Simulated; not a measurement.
**ZrS (Fm-3m), one atom moved along a line**

All numbers below come from DFT PBEsol, scalar-relativistic, plane waves, PAW. The runs took a 420 eV cutoff, a Γ-centred 12×12×12 mesh and Gaussian smearing (0.15 eV). No spin polarisation. Energies are free energies at this smearing, counted from the undisturbed cell; pressure is positive in compression.

The starting cell (relaxed at this level; it needn't be the usual structure):

```
CELL_PARAMETERS angstrom
5.16615 0.00000 0.00000
0.00000 -5.16615 0.00000
0.00000 0.00000 -5.16615
ATOMIC_POSITIONS crystal
Zr 0.00000 0.00000 0.00000
Zr 0.50000 0.50000 0.00000
Zr 0.50000 0.00000 0.50000
Zr 0.00000 0.50000 0.50000
S 0.50000 0.00000 0.00000
S 0.00000 0.50000 0.00000
S 0.00000 0.00000 0.50000
S 0.50000 0.50000 0.50000
```

Atom 1 (Zr) is moved by x along the Cartesian unit vector (-0.707, 0.707, 0.000); the cell and all other atoms stay fixed. The cell is metallic on the mesh throughout.

```tsv
x (Å)	ΔE (meV/cell)	force along x on the moved atoms (eV/Å)
-0.1000	20.5	0.42
-0.0333	2.2	0.13
0.0000	0.0	0.00
0.0667	8.9	-0.27
0.0833	14.0	-0.35
```

By symmetry 0.1000 repeats -0.1000, -0.0667 repeats 0.0667, 0.0333 repeats -0.0333 in energy, with the opposite slope along the path.

Cost: 5 of the runs behind this (PBEsol single point; inputs of 8 atoms) took 15 to 70 s of wall time each (median 68 s), on one thread of Intel Xeon 6975P-C (Granite Rapids). Launch command: `dft run input.yaml --threads 1 --pin off --max-ram 2560MiB --backend cpu --events-out ev --progress --plain --runs-dir out`. The hosts were shared with other jobs. The program was a development build.
